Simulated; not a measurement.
**Ti₂AlC (P6_3/mmc) under several functionals**

Plane-wave DFT with scalar-relativistic PAW potentials. The same structure was relaxed (cell and atoms, symmetry kept) in separate runs at each level. Whether it is the stable form of this composition wasn't checked. No spin polarisation.

| level | cutoff (eV) | k mesh | V (Å³/atom) | a (Å) | c (Å) | B0 (GPa) |
| --- | --- | --- | --- | --- | --- | --- |
| LDA | 420 | 12×12×4 | 13.293 | 3.015 | 13.512 | – |
| PBE+D3(BJ) | 420 | 12×12×4 | 13.482 | 3.030 | 13.565 | – |
| r2SCAN | 500 | 12×12×4 | 13.858 | 3.055 | 13.718 | – |
| PBE | 420 | 12×12×4 | 13.989 | 3.066 | 13.744 | – |

**Question.** Where does PBEsol (420 eV, k mesh 12×12×4) fall?

**Answer.** V (Å³/atom) 13.624, a (Å) 3.038, c (Å) 13.637, B0 (GPa) 145. Its volume is between those of PBE+D3(BJ) and r2SCAN. The usual order of volumes, LDA < PBEsol < PBE, holds here (13.293, 13.624, 13.989 Å³/atom). As a rule LDA overbinds; PBEsol, built on the gradient expansion of slowly varying densities, lies between LDA and PBE; PBE's stronger gradient term for exchange weakens bonds. Adding D3 to PBE changes the volume by -3.6 %; the term is attractive, so it pulls cells in. In metals the pairwise form ignores screening by the conduction electrons and often pulls in too far. r2SCAN lies 0.9 % under PBE in volume.

Timing: 13 of the runs behind this (inputs of 8 atoms) took 19 to 69 s of wall time each (median 41 s), on 2 threads of various Arm Neoverse and Intel Xeon processors. Of these: PBEsol fixed-volume relaxation (7 runs), 35 to 41 s each; PBE cell relaxation, 46 s; LDA cell relaxation, 49 s; PBE+D3(BJ) cell relaxation, 54 s. Each time covers all that its run computed. The hosts were shared, and the program was a development build.
